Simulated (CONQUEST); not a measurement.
# CdO (Monteponite) under changes of volume

One of the cells (13.229 Å³/atom); the others are scaled copies at fixed shape and fractional positions:

```
Cd O
1.0
     3.34470    0.00000    0.00000
     0.00000    3.34470    0.00000
     0.00000    0.00000    4.73012
Cd O
2 2
Direct
  0.00000 0.00000 0.00000
  0.50000 0.50000 0.50000
  0.00000 0.00000 0.50000
  0.50000 0.50000 0.00000
```

```yaml
Program: CONQUEST 1.3
Functional: LDA
Potentials_or_basis: PseudoDojo NC LDA, DZP, grid of 36 × 36 × 60 points
k_mesh: 8 × 8 × 6
Occupations: fermi-dirac, width 0.05 eV
Spin: no spin polarisation
```

| volume (Å³/atom) | energy over the lowest point (meV/atom) | pressure (GPa) |
| --- | --- | --- |
| 12.191 | 8.89 | 6.5 |
| 12.710 | 0.00 | -0.9 |
| 12.970 | ? | ? |
| 13.229 | 12.12 | -6.2 |
| 13.488 | 24.38 | -8.6 |
| 13.748 | 39.75 | -10.5 |

Problem. What does the run at 12.970 Å³/atom give?

Solution. Energy over the lowest point 4.11 meV/atom; pressure -3.8 GPa.

Worked out: A Birch-Murnaghan fit of order 3 (a polynomial in V^(-2/3)) to the other rows has its minimum at 12.64 Å³/atom with B0 = V·E''(V) = 164 GPa and B' = 6.5. It gives 3.85 meV/atom at 12.970 Å³/atom, against the run's 4.11, and -dE/dV = -3.8 GPa, against -3.8.

Energies are extrapolated to zero smearing.

Caveats: the basis of atomic orbitals isn't converged, which shifts pressures, moduli and gaps; the run breaks the cell's symmetry a little (some runs).

Cost: 6 timed runs behind this (LDA equation of state) took 70 to 84 s of wall time each (median 76 s), on one thread of Intel Xeon Platinum 8488C (Sapphire Rapids). Launch command: `Conquest`. The hosts were shared, so the times are rough.
